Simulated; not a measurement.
**Li8CeO6 — electric field gradients**

The cell is a computed structure from the Materials Project (it need not be an observed phase).

```yaml
crystal:
  lattice:
    - [2.78364, 1.60713, 5.34484]
    - [-2.78364, 1.60713, 5.34484]
    - [0.00000, -3.21427, 5.34484]
  atoms:
    - { symbol: Li, position: [0.64513, 0.64513, 0.64513] }
    - { symbol: Li, position: [0.77266, 0.10367, 0.49619] }
    - { symbol: Li, position: [0.10367, 0.49619, 0.77266] }
    - { symbol: Li, position: [0.49619, 0.77266, 0.10367] }
    - { symbol: Li, position: [0.22734, 0.89633, 0.50381] }
    - { symbol: Li, position: [0.89633, 0.50381, 0.22734] }
    - { symbol: Li, position: [0.35487, 0.35487, 0.35487] }
    - { symbol: Li, position: [0.50381, 0.22734, 0.89633] }
    - { symbol: Ce, position: [0.00000, 0.00000, 0.00000] }
    - { symbol: O, position: [0.39834, 0.10108, 0.75807] }
    - { symbol: O, position: [0.24193, 0.60166, 0.89892] }
    - { symbol: O, position: [0.60166, 0.89892, 0.24193] }
    - { symbol: O, position: [0.10108, 0.75807, 0.39834] }
    - { symbol: O, position: [0.75807, 0.39834, 0.10108] }
    - { symbol: O, position: [0.89892, 0.24193, 0.60166] }
```

Sites (sets of like atoms) are named by element and the number of their first atom in this list.

All values are calculated (DFT, r2SCAN, plane waves and PAW, scalar-relativistic, 500 eV cutoff, Γ-centred 5×5×5 k-points, Fermi–Dirac smearing 0.02 eV), not measured.

C_Q = eQV_zz/h, which is 24.18 MHz for Q = 1 b and V_zz = 10²¹ V/m²; η = (V_xx − V_yy)/V_zz. Directions are in the Cartesian axes of the cell vectors above, for the atom listed; none is given where the gradient is under 0.02 or η is above 0.95.

| site | first atom | first shell | V_zz (10²¹ V/m²) | η | direction of V_zz (x, y, z) |
| --- | --- | --- | --- | --- | --- |
| Li1 | 1 | 3 O at 2.10 Å; also 3 O at 2.61 Å | 0.063 | 0.00 | 0.00 0.00 1.00 |
| Li2 | 2 | 4 O at 1.88–2.02 Å | -0.12 | 0.64 | 0.66 0.68 0.31 |
| Ce | 9 | 6 O at 2.25 Å | -11.79 | 0.00 | 0.00 0.00 1.00 |
| O | 10 | 5 Li at 1.88–2.10 Å, 1 Ce at 2.25 Å | -1.69 | 0.33 | 0.35 0.79 0.51 |

An axis of threefold or higher order runs through Li1 and Ce, so V_zz lies along it and η is zero. At Li2 V_zz points along its shortest bond, to O (within 9°).

Without spin–orbit coupling the gradients at and beside Ce can be off by some per cent, at some sites by more. With these PAW files V_zz is typically within 2 to 3 % of all-electron values, but misses above 10 % occur on Li.

The run took 65 s of wall time (66 s of CPU time) and 0.89 GiB at its peak, on 1 thread of Arm Neoverse V2 (aarch64; 8 cores open to the job, memory cap 2.5 GiB, no GPU), a shared host with a load of 0.9 a core.
